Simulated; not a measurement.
**Stress against strain in BeSe**

```
CELL_PARAMETERS angstrom
0.00000 2.53500 2.53500
2.53500 0.00000 2.53500
2.53500 2.53500 0.00000
ATOMIC_POSITIONS crystal
Be 0.00000 0.00000 0.00000
Se 0.75000 0.75000 0.75000
```

Atoms are numbered in the order listed.

The cell is COD entry 9008837, as deposited and not checked against the literature; nothing was relaxed. It differs from other determinations.

Computed with DFT, PBEsol, all-electron LAPW, scalar-relativistic.

The runs use a Γ-centred 10×10×10 k mesh, Fermi–Dirac smearing of 0.03 eV, basis error target 0.5 meV/atom, no spin polarisation.

The strain is applied along the Cartesian axes of the cell as listed (the other components stay zero). Fractional coordinates are held (clamped ions).

σ is the change of stress from the unstrained cell, whose pressure is 2.92 GPa (positive in compression); in σ tension is positive, so slopes are stress–strain coefficients at that pressure.

Only quantities that a quadratic follows smoothly over the whole series are listed; rougher ones are left out.

```tsv
εzz	σzz (GPa)	σxx (GPa)
-0.0300	-4.45	-2.14
-0.0200	-2.93	-1.38
-0.0100	-1.45	-0.66
0.0000	0.00	0.00
0.0100	1.42	0.62
0.0300	4.16	1.73
```

Fit the series and read off the stiffness at zero strain.

Least-squares fits y = p0 + p1 x + p2 x² to the rows give σzz (GPa): p1 = 143, p2 = -160; σxx (GPa): p1 = 64.5, p2 = -230. So C11 = 143 GPa and C12 = 64 GPa, which gives B = (C11 + 2 C12)/3 = 90 GPa.

One run, at εzz = 0.0200, is withheld. Predict its row.

The fits give 2.81, 1.20; the run gave 2.81, 1.19.

Time and hardware: 7 timed runs behind this (inputs of 2 atoms) took 17 to 25 s of wall time each (median 24 s), on one thread of Arm Neoverse V1 or Arm Neoverse V2. Launch command: `dft run input.yaml --threads 1 --pin off --max-ram 3072MiB --backend cpu --events-out ev --progress --plain --runs-dir out`. The hosts were shared, and the program was a development build.
